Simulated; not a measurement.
## Ba3V2O8: gradients before and after relaxing the atoms

Start: a computed structure from the Materials Project (it need not be an observed phase), atoms as given.

```xyz
13
Lattice="2.9060 1.6778 7.1623 -2.9060 1.6778 7.1623 0.0000 -3.3556 7.1623" Properties=species:S:1:pos:R:3 pbc="T T T"
Ba    0.0000    0.0000    4.4078
Ba    0.0000    0.0000   17.0791
Ba    0.0000    0.0000    0.0000
V     0.0000    0.0000   12.7325
V     0.0000    0.0000    8.7544
O     0.0000    0.0000   14.4398
O     0.0000    0.0000    7.0470
O    -1.4062   -0.8119   12.1506
O     0.0000    1.6237   12.1506
O     1.4062   -0.8119   12.1506
O     1.4062    0.8119    9.3362
O    -1.4062    0.8119    9.3362
O     0.0000   -1.6237    9.3362
```

Sites (sets of like atoms) are named by element and the number of their first atom in this list.

The numbers come from a DFT calculation (PBE, plane waves and PAW, scalar-relativistic, 420 eV cutoff, Γ-centred 4×4×4 k-points, Fermi–Dirac smearing 0.02 eV).

The largest force at the start is 0.089 eV/Å. Relaxing the ions at fixed cell moves them by 0.012 Å at most (atom 6, O) and 0.010 Å rms. End positions:

```
CELL_PARAMETERS angstrom
2.90604 1.67780 7.16229
-2.90604 1.67780 7.16229
0.00000 -3.35560 7.16229
ATOMIC_POSITIONS crystal
Ba 0.20567 0.20567 0.20567
Ba 0.79433 0.79433 0.79433
Ba 0.00000 0.00000 0.00000
V 0.59308 0.59308 0.59308
V 0.40692 0.40692 0.40692
O 0.67258 0.67258 0.67258
O 0.32742 0.32742 0.32742
O 0.24308 0.72739 0.72739
O 0.72739 0.72739 0.24308
O 0.72739 0.24308 0.72739
O 0.75692 0.27261 0.27261
O 0.27261 0.75692 0.27261
O 0.27261 0.27261 0.75692
```

```tsv
site	atom	moved (Å)	first shell before	first shell after	V_zz before (10²¹ V/m²)	η before
Ba1	1	0.011	10 O at 2.64–2.96 Å	10 O at 2.62–2.96 Å	-9.24	0.00
Ba3	3	0.000	6 O at 2.78 Å	6 O at 2.77 Å	-19.08	0.00
V	4	0.011	4 O at 1.71–1.72 Å	4 O at 1.71–1.73 Å	-0.85	0.00
O6	6	0.012	1 V at 1.71 Å	1 V at 1.71 Å	0.68	0.00
O8	8	0.010	1 V at 1.72 Å	1 V at 1.73 Å	-1.78	0.14
```

Task: What are V_zz and η after the relaxation?

Result: 

```tsv
site	atom	V_zz after	η after	change of V_zz
Ba1	1	-9.48	0.00	-0.24
Ba3	3	-19.47	0.00	-0.39
V	4	-0.89	0.00	-0.04
O6	6	0.66	0.00	-0.02
O8	8	-1.78	0.16	0.00
```

The largest change of V_zz is on Ba3, from -19.08 to -19.47. In per cent, |V_zz| changes by +2 to +3 on Ba, +5 on V, -3 to 0 on O (all sites that start above 0.5).

Without spin–orbit coupling (the program notes it for Ba) the gradients can shift by some per cent, and by up to a factor of two, as the program warns.

Of two timed runs behind this (inputs of 13 atoms), the shorter took 19 s of wall time and the longer 49 s, on one thread of Arm Neoverse V1. Launch command: `dft run input.yaml --threads 1 --pin off --max-ram 2560MiB --backend cpu --events-out ev --progress --plain --runs-dir out`. The hosts were shared, so the times are rough. The program was a development build.
